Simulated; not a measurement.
## Optical constants of ScAl

The calculation used DFT PBE, scalar-relativistic, plane waves, PAW. Settings: 420 eV plane-wave cutoff, Γ-centred 12×12×12 mesh, Fermi-Dirac smearing of 0.15 eV. No spin polarisation.

Equilibrium structure at this level:
```xyz
2
Lattice="3.3827 0.0000 0.0000 0.0000 3.3827 0.0000 0.0000 0.0000 3.3827" Properties=species:S:1:pos:R:3 pbc="T T T"
Sc    1.6914    1.6914    1.6914
Al    0.0000    0.0000    0.0000
```

In a metal these results depend on the k mesh and the smearing.

Independent-particle response (no local fields, no excitons) on a 20×20×20 mesh, broadened by 0.1 eV; the Drude term is undamped and its weight carries the smearing above, which sets much of it in a semimetal. The run couldn't bound its error over part or most of this range, so small peaks and near ties are unsure. Light polarised along z. ε₁ lacks the small share of bands above those solved.

Question: Tabulate n, κ, the reflectivity and the absorption coefficient against photon energy.

Answer:
```csv
E (eV),n,κ,R,α (10⁵ cm⁻¹)
0.2,0.23,17.78,1.00,3.61
0.6,2.05,2.94,0.54,1.78
1.0,4.88,1.88,0.49,1.91
1.4,5.83,3.86,0.62,5.48
1.8,3.94,4.26,0.63,7.77
2.2,2.82,3.86,0.62,8.60
2.6,2.47,3.17,0.55,8.36
3.0,2.40,2.98,0.53,9.06
3.4,1.97,3.10,0.57,10.70
3.8,1.50,2.64,0.55,10.16
4.2,1.48,2.16,0.45,9.20
4.6,1.68,1.85,0.37,8.63
5.0,1.99,1.75,0.34,8.89
5.4,2.33,2.13,0.40,11.67
5.8,2.16,3.07,0.56,18.06
6.2,1.17,2.92,0.65,18.34
6.6,0.82,2.64,0.68,17.66
7.0,0.79,2.35,0.64,16.68
7.4,0.50,2.33,0.74,17.51
7.8,0.33,2.02,0.77,16.00
8.2,0.28,1.79,0.77,14.84
8.6,0.29,1.61,0.73,14.01
9.0,0.29,1.50,0.71,13.70
9.4,0.28,1.43,0.70,13.64
9.8,0.20,1.33,0.75,13.19
10.2,0.16,1.21,0.77,12.53
10.6,0.14,1.10,0.77,11.79
11.0,0.13,0.99,0.77,11.01
11.4,0.13,0.89,0.75,10.28
11.8,0.14,0.81,0.72,9.66
```

Question: Where is the highest local maximum of ε₂ between 0.3 and 12 eV?

Answer: At 1.4 eV, where ε₂ = 45.1.

Cost: 1 run of about 0.34 core-minutes, on Intel Xeon 6975P-C (Granite Rapids) (shared hosts).